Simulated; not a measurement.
TaRu:

```
Ta Ru
1.0
     1.65412   -2.34161    0.00000
     1.65412    2.34161    0.00000
     0.00000    0.00000    4.16242
Ta Ru
1 1
Cartesian
  1.6541 0.0000 2.0812
  0.0000 0.0000 0.0000
```

The cell comes from a database or a generator and needn't be the stable form of this composition.

Program: an electronic-structure code. Alike in all runs: potentials or basis built-in PAW; cell as given; cutoff (eV) 420.

Question: Order these runs on this cell by their pressure, lowest first.
A. level PBEsol; spin SOC, no magnetisation; k mesh 7 × 7 × 5; smearing fermi-dirac 0.05 eV; points for each segment of the path 14
B. level PBE; spin off; k mesh 10 × 10 × 7; smearing gaussian 0.026 eV
C. level revPBE; spin off; k mesh 10 × 10 × 7; smearing fermi-dirac 0.05 eV; points for each segment of the path 14

Answer: A (-8.5 GPa), B (-0.7 GPa), C (2.1 GPa).

Caveats: the PAW data sets come from PBE, with cores solved anew for the run's functional, which leaves a small shift of forces and pressure (some runs).

Wall-clock times with 2 atoms in the input: PBE single point, 2 s; revPBE band structure, 3.7 s; PBEsol band structure with spin-orbit coupling, 29 s. They ran on 2 threads of Arm Neoverse V1. The times give a sense of scale, and aren't a controlled comparison. The hosts were shared, and the program was a development build.
